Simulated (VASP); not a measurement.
# SnS2 in VASP: further runs

The runs below take SnS2 through single point, with PBEsol.

Program: VASP 6.6.1. These are calculated values, not measurements. Logs are shortened: lines on timing, memory, paths and dates and some standing lists are left out, and cuts for length are marked.

## (1) The structure

The cell holds a slab with vacuum, 3 atoms: a = 3.639 Å, b = 3.639 Å, c = 14.934 Å, α = 90.00°, β = 90.00°, γ = 120.00°.

## (2) Single point, PBEsol

Input file INCAR:

```
PREC = Accurate
ENCUT = 300
EDIFF = 1E-7
ISMEAR = 0
SIGMA = 0.05
LREAL = F
LASPH = T
NELM = 120
ALGO = Normal
ISIF = 2
LWAVE = F
LCHARG = F
LDIPOL = T
IDIPOL = 3
DIPOL = 0.5 0.5 0.500
GGA = PS
NBANDS = 24
LVHAR = T
LVACPOTAV = T
```

Input file KPOINTS:

```
regular mesh
0
Gamma
  7 7 1
```

Input file POSCAR:

```
SnS2
1.0
    3.6390000000      0.0000000000      0.0000000000
   -1.8195000000      3.1514664400      0.0000000000
    0.0000000000      0.0000000000     14.9340000000
S Sn
2 1
Direct
    0.6666666667      0.3333333333      0.4017677782
    0.3333333333      0.6666666667      0.5982322218
    0.0000000000      0.0000000000      0.5000000000
```

Potentials or basis: VASP PAW PBE potentials, release 64 (S, Sn_d).

On the command line:

```bash
$ cat potpaw_PBE.64/S/POTCAR potpaw_PBE.64/Sn_d/POTCAR > POTCAR
$ mpirun -np 1 vasp_std > vasp.out
```

OUTCAR:

```text
PREC = Accurate
   ENCUT = 300
   EDIFF = 1E-7
   ISMEAR = 0
   LREAL = F
   LASPH = T
   NELM = 120
   ISIF = 2
   GGA = PS

 Found      8 irreducible k-points:

 Following reciprocal coordinates:
            Coordinates               Weight
  0.000000  0.000000  0.000000      1.000000
  0.142857 -0.000000  0.000000      6.000000
  0.285714  0.000000  0.000000      6.000000
  0.428571 -0.000000  0.000000      6.000000
  0.142857  0.142857  0.000000      6.000000
  0.285714  0.142857  0.000000     12.000000
   k-points           NKPTS =      8   k-points in BZ     NKDIM =      8   number of bands    NBANDS=     24
   number of dos      NEDOS =    301   number of ions     NIONS =      3
   total plane-waves  NPLWV =  48384
   dimension x,y,z NGX =    24 NGY =   24 NGZ =   84
   dimension x,y,z NGXF=    48 NGYF=   48 NGZF=  168
   ions per type =               2   1
   NGX,Y,Z   is equivalent  to a cutoff of  10.96, 10.96,  9.35 a.u.
   NGXF,Y,Z  is equivalent  to a cutoff of  21.93, 21.93, 18.70 a.u.
 SYSTEM =  unknown system
   PREC   = accura    normal or accurate (medium, high low for compatibility)
   ISTART =      0    job   : 0-new  1-cont  2-samecut
   ICHARG =      2    charge: 1-file 2-atom 10-const
   ISPIN  =      1    spin polarized calculation?
   LNONCOLLINEAR =      F non collinear calculations
   LSORBIT =      F    spin-orbit coupling
   LASPH  =      T    aspherical Exc in radial PAW
   ENCUT  =  300.0 eV  22.05 Ry    4.70 a.u.   5.14  5.14 21.09*2*pi/ulx,y,z
   NELM   =    120;   NELMIN=  2; NELMDL= -5     # of ELM steps
   EDIFF  = 0.1E-06   stopping-criterion for ELM
   LREAL  =      F    real-space projection
   EDIFFG = 0.1E-05   stopping-criterion for IOM
   NSW    =      0    number of steps for IOM
   IBRION =     -1    ionic relax: 0-MD 1-quasi-New 2-CG
   NFREE  =      0    steps in history (QN), initial steepest desc. (CG)
   ISIF   =      2    stress and relaxation
   ISYM   =      2    0-nonsym 1-usesym 2-fastsym
   POTIM  = 0.5000    time-step for ionic-motion
   TEBEG  =    0.0;   TEEND  =   0.0 temperature during run
   PSTRESS=    0.0 pullay stress
   NELECT =      26.0000    total number of electrons
   NUPDOWN=      -1.0000    fix difference up-down
   EMIN   =  10.00;   EMAX   =-10.00  energy-range for DOS
   EFERMI =   0.00;   METHOD = LEGACY
   ISMEAR =     0;   SIGMA  =   0.05  broadening in eV -4-tet -1-fermi 0-gaus
   EFERMI_NEDOS =   21; number of points for ismear=-14 and -15
   IALGO  =     38    algorithm
   IMIX   =      4    mixing-type and parameters
     AMIX     =   0.40;   BMIX     =  1.00
     AMIX_MAG =   1.60;   BMIX_MAG =  1.00
  volume/ion in A,a.u.               =      57.09       385.25
  Fermi-wavevector in a.u.,A,eV,Ry     =   0.873325  1.650344 10.377105  0.762696
  Thomas-Fermi vector in A             =   1.992699
   LORBIT       =      0    0 simple, 1 ext, 2 COOP (PROOUT), +10 PAW based schemes
   GGA     = PS    functional components
   LHFCALC =     F    Hartree Fock is set to
   AEXX    =    0.0000 exact exchange contribution
   IVDW    =     0    specifies the selected vdW correction
   LEPSILON=     F    determine dielectric tensor
   LRPA    =     F    only Hartree local field effects (RPA)
 non-spin polarized calculation
 Gauss-broadening in eV      SIGMA  =   0.05
  energy-cutoff  :      300.00
  volume of cell :      171.27
 maximum number of plane-waves:      2039
 NGX is ok and might be reduce to    24
   NGX = 11   NGY = 11   NGZ = 43

 number of electron      26.0000011 magnetization

 dipolmoment           0.000000      0.000000      0.000000 electrons x Angstroem

 Free energy of the ion-electron system (eV)
  ---------------------------------------------------
  ext. energy  EPLUGINS =         0.00000000
  ---------------------------------------------------
  free energy    TOTEN  =       -14.23214601 eV

  energy without entropy =      -14.23214601  energy(sigma->0) =      -14.23214601

 E-fermi :  -2.0742     XC(G=0):  -4.4545

 val. band max:       -2.2946909972   @ k =   0.1429  -0.0000   0.0000
 cond. band min:      -0.6374553579   @ k =   0.4286  -0.0000   0.0000
 fundamental gap:      1.6572356394
 Fermi energy:        -2.0741553453

 k-point     1 :       0.0000    0.0000    0.0000
  band No.  band energies     occupation
      1     -22.9584      2.00000
      2     -22.9584      2.00000
      3     -22.9129      2.00000
      4     -22.8835      2.00000
      5     -22.8835      2.00000
      6     -15.9068      2.00000
[... 16 lines left out ...]
     23       7.2905      0.00000
     24       7.6241      0.00000

 k-point     2 :       0.1429   -0.0000    0.0000
  band No.  band energies     occupation
      1     -22.9721      2.00000
      2     -22.9461      2.00000
      3     -22.9036      2.00000
      4     -22.8912      2.00000
      5     -22.8821      2.00000
      6     -15.6753      2.00000
[... 16 lines left out ...]
     23       7.5161      0.00000
     24       7.6492      0.00000

 k-point     3 :       0.2857    0.0000    0.0000
  band No.  band energies     occupation
      1     -23.0082      2.00000
      2     -22.9281      2.00000
      3     -22.9116      2.00000
      4     -22.8748      2.00000
      5     -22.8701      2.00000
      6     -15.0214      2.00000
[... 16 lines left out ...]
     23       7.9870      0.00000
     24       8.5896      0.00000

 k-point     4 :       0.4286   -0.0000    0.0000
  band No.  band energies     occupation
      1     -23.0390      2.00000
      2     -22.9238      2.00000
      3     -22.9233      2.00000
      4     -22.8542      2.00000
      5     -22.8500      2.00000
      6     -14.1739      2.00000
[... 16 lines left out ...]
     23       8.8175      0.00000
     24       9.5425      0.00000

 k-point     5 :       0.1429    0.1429    0.0000
  band No.  band energies     occupation
      1     -22.9908      2.00000
      2     -22.9393      2.00000
      3     -22.9011      2.00000
      4     -22.8919      2.00000
      5     -22.8706      2.00000
      6     -15.2298      2.00000
[... 16 lines left out ...]
     23       7.8980      0.00000
     24       7.9776      0.00000

 k-point     6 :       0.2857    0.1429    0.0000
  band No.  band energies     occupation
      1     -23.0162      2.00000
      2     -22.9373      2.00000
      3     -22.9108      2.00000
      4     -22.8756      2.00000
      5     -22.8517      2.00000
      6     -14.4463      2.00000
[... 16 lines left out ...]
     23       8.4578      0.00000
     24       8.7199      0.00000

 [... further k-points ...]

------------------------ aborting loop because EDIFF is reached ----------------------------------------

  FORCE on cell =-STRESS in cart. coord.  units (eV):
  Direction    XX          YY          ZZ          XY          YZ          ZX
  --------------------------------------------------------------------------------------
  -------------------------------------------------------------------------------------
  Total        0.1081722      0.1081722      0.1340382      0.0000000      0.0000000     -0.0000000
  in kB        1.0119412      1.0119412      1.2539159      0.0000000      0.0000000     -0.0000000
  external PRESSURE =       1.0925994 kB  Pullay stress =       0.0000000 kB

 VOLUME and BASIS-vectors are now :
 -----------------------------------------------------------------------------
  energy-cutoff  :      300.00
  volume of cell :      171.27
      direct lattice vectors                 reciprocal lattice vectors
     3.639000000  0.000000000  0.000000000     0.274800769  0.158656298  0.000000000
    -1.819500000  3.151466440  0.000000000     0.000000000  0.317312597  0.000000000
     0.000000000  0.000000000 14.934000000     0.000000000  0.000000000  0.066961296

 POSITION                                       TOTAL-FORCE (eV/Angst)
 -----------------------------------------------------------------------------------
      1.81950      1.05049      6.00000        -0.000000     -0.000000     -0.111854
     -0.00000      2.10098      8.93400        -0.000000      0.000000      0.111854
      0.00000      0.00000      7.46700         0.000000      0.000000     -0.000000
 -----------------------------------------------------------------------------------
    total drift:                               -0.000000     -0.000000      0.000000

  FREE ENERGIE OF THE ION-ELECTRON SYSTEM (eV)
  ---------------------------------------------------
  free  energy   TOTEN  =       -14.2321460051 eV

  energy  without entropy=      -14.2321460051  energy(sigma->0) =      -14.23214601

 vacuum level on the upper side and lower side of the slab         4.443         4.443
```

stdout:

```text
POSCAR found type information on POSCAR S Sn
 POSCAR found :  2 types and       3 ions
 scaLAPACK will be used
 -----------------------------------------------------------------------------
[... 23 lines left out ...]
|     Did not find any points to average over, which means that no vacuum     |
|     field-free region was found. Please increase the size of  your cell     |
|     in the dimension of the dipole correction to obtain accurate            |
|     workfunction values.                                                    |
|                                                                             |
 -----------------------------------------------------------------------------
```

Run time: 11 s. Hardware: 1 thread of Intel Xeon 6975P-C (Granite Rapids), shared host; peak memory 0.2 GiB.

The run converged, but some of its settings lie outside the range that counts as converged, so its numbers aren't taken as properties of the slab.

Results:

* Free energy: -14.2321 eV
* Largest force: 0.112 eV/Å
* Band gap on the k mesh: 1.66 eV, indirect (least direct gap 1.91 eV)
* Ionisation potential of the upper face: 6.74 eV

Caveat: the cutoff is under 1.25 times the usual one of these potentials, so pressure, stress and relaxed cells hold a basis-set (Pulay) error; the PAW data sets were made with another functional, which shifts forces and pressure a little; spin-orbit coupling is left out, which moves the levels of the heavy elements.

## (3) Single point, PBEsol

Edit INCAR of step 2 so:

```diff
@@ -1,3 +1,3 @@
 PREC = Accurate
-ENCUT = 300
+ENCUT = 350
 EDIFF = 1E-7
```

KPOINTS is that of step 2.

POSCAR is that of step 2.

Potentials or basis: VASP PAW PBE potentials, release 64 (S, Sn_d).

On the command line:

```bash
$ cat potpaw_PBE.64/S/POTCAR potpaw_PBE.64/Sn_d/POTCAR > POTCAR
$ mpirun -np 1 vasp_std > vasp.out
```

Wall time 13 s (1 thread of Intel Xeon 6975P-C (Granite Rapids), shared host); peak memory 0.22 GiB.

These settings aren't checked as converged: the numbers below hold their error.

Results:

```
Free energy                            : -14.2368 eV
Largest force                          : 0.109 eV/Å
Band gap on the k mesh                 : 1.66 eV, indirect (least direct gap 1.91 eV)
Ionisation potential of the upper face : 6.74 eV
```

Caveat: the PAW data sets were made with another functional, which shifts forces and pressure a little; spin-orbit coupling is left out, which moves the levels of the heavy elements.
